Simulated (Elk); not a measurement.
**Which element?**

Cell vectors (Å):

```
2.8194 0.0000 0.0000
0.0000 2.8194 0.0000
0.0000 0.0000 2.8194
```

```csv
atom,a,b,c
X,0.0000,0.0000,0.0000
Co,0.5000,0.5000,0.5000
```

Level of theory: LDA, all-electron APW+lo in Elk 11.2.3 with local patches, scalar-relativistic. k mesh 10×10×10, Fermi-Dirac smearing of 0.027 eV, RKmax 7.5, momentum cutoff 8 bohr⁻¹.

Directional Compton profiles J(p) of the electrons in bands (cores left out) of a crystal in the impulse approximation, Kohn-Sham momentum density, no correlation correction, a cell; Cartesian axes as in the cell vectors.

```json
{
 "Directions": "100, 110, 111"
}
```

| momentum (bohr⁻¹) | profile first (bohr) |
| --- | --- |
| 0 | 6.578 |
| 0.25 | 6.543 |
| 0.5 | 6.058 |
| 0.75 | 5.048 |
| 1 | 4.135 |
| 1.25 | 3.523 |
| 1.5 | 2.955 |
| 1.75 | 2.438 |
| 2 | 2.077 |
| 2.25 | 1.868 |
| 2.5 | 1.576 |
| 2.75 | 1.245 |
| 3 | 0.955 |
| 3.25 | 0.797 |
| 3.5 | 0.689 |
| 3.75 | 0.554 |
| 4 | 0.422 |

Q: All X atoms are one element. Which one was computed?

A: Al; the crystal is AlCo (Pm-3m, a database entry that needn't be its stable phase).

Caveats: this read-out of Elk was held against a second program or published values on a few crystals only; momentum cutoff trims the tails of tight shells; anisotropy of a metal carries mesh noise.

Cost: the Elk run behind this (2 atoms in its input, one SCF iteration) needed 44 s (wall time) on one thread of Arm Neoverse V1. Command: `OMP_NUM_THREADS=1 elk`. The host was shared with other jobs, which can slow a run.
